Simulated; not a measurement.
Input and command of a calculation (plane waves; scalar-relativistic PAW potentials unless the input names others):

```yaml
crystal:
  lattice:
    - [1.48728482, 0.0, 0.0]
    - [0.0, 2.6151995, 0.0]
    - [0.0, 0.0, 12.83105708]
  atoms:
    - { symbol: Ti, position: [0.0, 0.3234287638, 0.3093141489] }
    - { symbol: Al, position: [0.5, 0.8234287638, 0.3093141489] }
    - { symbol: Ti, position: [0.0, 0.6468575275, 0.4046570745] }
    - { symbol: Al, position: [0.5, 0.1468575275, 0.4046570745] }
    - { symbol: Ti, position: [0.0, 0.9702862913, 0.5] }
    - { symbol: Al, position: [0.5, 0.4702862913, 0.5] }
    - { symbol: Ti, position: [0.0, 0.2937150551, 0.5953429255] }
    - { symbol: Al, position: [0.5, 0.7937150551, 0.5953429255] }
    - { symbol: Ti, position: [0.0, 0.6171438188, 0.6906858511] }
    - { symbol: Al, position: [0.5, 0.1171438188, 0.6906858511] }
basis:
  ecutwfc: 500
kpoints:
  mp_grid: { grid: [12, 7, 1] }
hamiltonian:
  xc: r2scan
scf:
  occupations: { method: gaussian, width: 0.1 }
  max_iter: 80
output:
  forces: true
  eigenvalues: true
  stress: true
efield:
  axis: 3
  dipole_correction: true
  ramp_width: 0.04
```

```bash
dft run input.yaml --threads 1 --pin off --max-ram 2560MiB --backend cpu --events-out ev --progress --plain --runs-dir out
```

Abridged log:
```
Basis set: ecut = 500 eV, 1299 PW (Γ), exchange–correlation on 48×80×384 points (64 copies of the dense FFT grid, shifted against one another)
Bands: 48, of which v1, the nominal top of the filled ones, is band 38 counted from 1 (37 counted from 0)
Symmetry: 2 space group operations
k-points: 28 of 84 (time reversal used)
SCF iter   1: F=—  HF=-20997.060034 eV  |F-HF|=—  |Δ(HF+E_count)|=         —  Δρ=3.04e0  dr2=2.93e4  dr2_τ=8.19e2  ethr=1.77e-3  p= 0.000 e·Å  D=-7.89e-13 V/Å  ΔV_dip=0.00 eV  dr2_dipole=9.65e-7  V_vac-E_F(+/−)=492.79/498.22 eV  ⟨swp⟩=78.0  Hψ=52141  notcnv=1  defer=188
efield: sawtooth ramp at fractional position 0.9800 (placed from the atoms, in the widest stretch of the axis that holds none; the zero of the levels goes with the place), width 0.0400; the density the first Hamiltonian is built on has a dipole p =  0.000 e·Å; the dipole correction subtracts the counter field D = -7.89e-13 V/Å, which shifts the + side's vacuum level by +0.00 eV against the − side's; the planar-averaged density in the ramp window peaks in size at 3.0e-1 e/Å³
SCF iter   2: F=—  HF=-50465.499528 eV  |F-HF|=—  |Δ(HF+E_count)|=    2.95e4  Δρ=4.60e0  dr2=1.10e5  dr2_τ=4.90e5  ethr=1.77e-3  p=0.176 e·Å  D=6.40e-1 V/Å  ΔV_dip=-8.21 eV  dr2_dipole=5.55e2  V_vac-E_F(+/−)=-111.52/-103.36 eV  ⟨swp⟩=46.0  Hψ=83046  notcnv=1051  defer=289  recentre
SCF iter   3: F=—  HF=-17403.026286 eV  |F-HF|=—  |Δ(HF+E_count)|=    3.31e4  Δρ=2.56e0  dr2=9.37e3  dr2_τ=4.94e5  ethr=1.77e-3  p=-0.201 e·Å  D=-7.29e-1 V/Å  ΔV_dip=9.35 eV  dr2_dipole=2.77e0  V_vac-E_F(+/−)=280.40/277.03 eV  ⟨swp⟩=41.0  Hψ=53958  notcnv=5  defer=296
SCF iter   4: F=—  HF=-15916.248392 eV  |F-HF|=—  |Δ(HF+E_count)|=    1.49e3  Δρ=1.76e0  dr2=4.47e3  dr2_τ=1.65e2  ethr=1.77e-3  p=-0.449 e·Å  D=-1.63e0 V/Å  ΔV_dip=20.89 eV  dr2_dipole=3.16e0  V_vac-E_F(+/−)=228.96/213.18 eV  ⟨swp⟩=24.5  Hψ=23180  notcnv=0  defer=250
SCF iter   5: F=—  HF=-14992.766819 eV  |F-HF|=—  |Δ(HF+E_count)|=    9.23e2  Δρ=8.07e-1  dr2=1.01e3  dr2_τ=4.91e1  ethr=1.77e-3  p=-0.371 e·Å  D=-1.34e0 V/Å  ΔV_dip=17.24 eV  dr2_dipole=2.34e0  V_vac-E_F(+/−)=119.22/105.07 eV  ⟨swp⟩=30.9  Hψ=28992  notcnv=1  defer=270
SCF iter   6: F=—  HF=-14819.477766 eV  |F-HF|=—  |Δ(HF+E_count)|=    1.73e2  Δρ=6.79e-1  dr2=7.15e2  dr2_τ=2.01e1  ethr=1.77e-3  p=-0.214 e·Å  D=-7.75e-1 V/Å  ΔV_dip=9.95 eV  dr2_dipole=4.21e0  V_vac-E_F(+/−)=54.28/46.21 eV  ⟨swp⟩=26.1  Hψ=18571  notcnv=1  defer=254
SCF iter   7: F=—  HF=-14732.964055 eV  |F-HF|=—  |Δ(HF+E_count)|=    8.65e1  Δρ=2.50e-1  dr2=1.01e2  dr2_τ=3.73e0  ethr=1.77e-3  p=0.087 e·Å  D=3.15e-1 V/Å  ΔV_dip=-4.04 eV  dr2_dipole=5.13e1  V_vac-E_F(+/−)=-4.05/0.22 eV  ⟨swp⟩=25.5  Hψ=18770  notcnv=0  defer=239
SCF iter   8: F=—  HF=-14731.213481 eV  |F-HF|=—  |Δ(HF+E_count)|=    1.75e0  Δρ=2.52e-1  dr2=1.51e2  dr2_τ=1.57e0  ethr=1.77e-3  p=-0.074 e·Å  D=-2.68e-1 V/Å  ΔV_dip=3.44 eV  dr2_dipole=2.58e0  V_vac-E_F(+/−)=18.49/15.56 eV  ⟨swp⟩=17.1  Hψ=10918  notcnv=0  defer=264
   ...
SCF iter  12: F=—  HF=-14721.148750 eV  |F-HF|=—  |Δ(HF+E_count)|=   1.78e-1  Δρ=1.00e-2  dr2=8.09e-2  dr2_τ=2.69e-3  ethr=1.77e-3  p=0.005 e·Å  D=1.84e-2 V/Å  ΔV_dip=-0.24 eV  dr2_dipole=1.30e-2  V_vac-E_F(+/−)=4.11/4.34 eV  ⟨swp⟩=10.7  Hψ=4472  notcnv=0  defer=209
SCF iter  13: F=—  HF=-14721.175545 eV  |F-HF|=—  |Δ(HF+E_count)|=   2.68e-2  Δρ=3.76e-3  dr2=1.66e-2  dr2_τ=7.59e-4  ethr=1.08e-4  p=0.002 e·Å  D=7.43e-3 V/Å  ΔV_dip=-0.10 eV  dr2_dipole=5.00e-3  V_vac-E_F(+/−)=3.99/4.09 eV  ⟨swp⟩=14.9  Hψ=7206  notcnv=0  defer=137
SCF iter  14: F=—  HF=-14721.173151 eV  |F-HF|=—  |Δ(HF+E_count)|=   2.39e-3  Δρ=1.25e-3  dr2=1.27e-3  dr2_τ=8.88e-5  ethr=2.21e-5  p=0.004 e·Å  D=1.62e-2 V/Å  ΔV_dip=-0.21 eV  dr2_dipole=8.71e-4  V_vac-E_F(+/−)=4.07/4.26 eV  ⟨swp⟩=11.6  Hψ=5723  notcnv=0  defer=115
SCF iter  15: F=—  HF=-14721.174740 eV  |F-HF|=—  |Δ(HF+E_count)|=   1.59e-3  Δρ=4.53e-4  dr2=3.20e-4  dr2_τ=1.23e-5  ethr=1.69e-6  p=0.002 e·Å  D=6.10e-3 V/Å  ΔV_dip=-0.08 eV  dr2_dipole=1.53e-4  V_vac-E_F(+/−)=4.21/4.29 eV  ⟨swp⟩=14.6  Hψ=9724  notcnv=1  defer=107
SCF iter  16: F=—  HF=-14721.174919 eV  |F-HF|=—  |Δ(HF+E_count)|=   1.79e-4  Δρ=1.65e-4  dr2=1.78e-5  dr2_τ=9.38e-7  ethr=4.27e-7  p=0.000 e·Å  D=1.74e-3 V/Å  ΔV_dip=-0.02 eV  dr2_dipole=5.30e-6  V_vac-E_F(+/−)=4.29/4.33 eV  ⟨swp⟩=10.0  Hψ=5653  notcnv=0  defer=93
SCF iter  17: F=—  HF=-14721.174928 eV  |F-HF|=—  |Δ(HF+E_count)|=   9.13e-6  Δρ=7.94e-5  dr2=4.49e-6  dr2_τ=1.77e-7  ethr=2.37e-8  p=0.000 e·Å  D=1.24e-4 V/Å  ΔV_dip= 0.00 eV  dr2_dipole=2.48e-9  V_vac-E_F(+/−)=4.32/4.33 eV  ⟨swp⟩=14.9  Hψ=9954  notcnv=4  defer=86
SCF iter  18: F=—  HF=-14721.174927 eV  |F-HF|=—  |Δ(HF+E_count)|=   1.03e-6  Δρ=2.64e-5  dr2=3.85e-7  dr2_τ=5.78e-8  ethr=5.98e-9  p=0.000 e·Å  D=9.77e-5 V/Å  ΔV_dip= 0.00 eV  dr2_dipole=9.53e-9  V_vac-E_F(+/−)=4.31/4.33 eV  ⟨swp⟩=10.1  Hψ=5503  notcnv=3  defer=85
SCF iter  19: F=-14721.174928 eV  HF=-14721.174928 eV  |F-HF|=4.02e-8  |Δ(HF+E_count)|=   1.13e-6  Δρ=7.23e-6  dr2=3.67e-8  dr2_τ=4.96e-9  ethr=1.33e-10  p=0.000 e·Å  D=2.55e-5 V/Å  ΔV_dip= 0.00 eV  dr2_dipole=5.32e-9  V_vac-E_F(+/−)=4.31/4.33 eV  ⟨swp⟩=133.8  Hψ=54300  notcnv=0
WARN: efield: at this solve's end the planar-averaged density reaches 3.17e-3 e/Å³ inside the ramp window [0.9021, 0.0979] (bound 1e-5 e/Å³); the window's nearer edge stands 2.71 Å from this solve's nearest atom along the axis. Its work functions, free energy, forces, stress, dipole, levels and responses can be off, and this figure does not tell by how much. The cell may have no vacuum along `efield.axis`. A short vacuum, a low `basis.ecutwfc` or `basis.ecutrho_ratio` and negative occupations (`scf.occupations.method`) can put density there. See the manual's quickstart, § The vacuum guard
Error: refused after 19 iterations: one_centre_occupation = 2.36e0 (threshold 2.00e0); read on the Al atom at site 5 (counted from 0), in its partial waves of l = 2. The loop had accepted its state. The figure is how many electrons the atom's PAW partial-wave expansion lays in one spin orbital inside its sphere. Of a state that the partial waves describe, at an atom whose sphere does not reach far into another's, it is at most what a level can hold: about one, and more with the corrected tetrahedra; the threshold leaves room over one. Most likely the run has filled a ghost state, a level that  ...
```

Question: The run was meant for a cell not far from equilibrium. What is wrong with this input?

Answer: The fault is a lattice far too small (lattice vectors times 0.529). Setting it back cures it. The SCF loop closed, but the program refused the state that it reached. A reference run of the cell with lattice vectors 2.8106 0.0000 0.0000; 0.0000 4.9420 0.0000; 0.0000 0.0000 24.2472 Å and the atoms in their places converged with pressure -0.96 GPa (averaged over a cell that holds vacuum), largest force 0.375 eV/Å, no gap on the mesh.

The run took 2.3 min on 1 thread of Intel(R) Xeon(R) Platinum 8259CL CPU @ 2.50GHz (Skylake/Cascade Lake), with other jobs on the host, peak memory 0.44 GiB.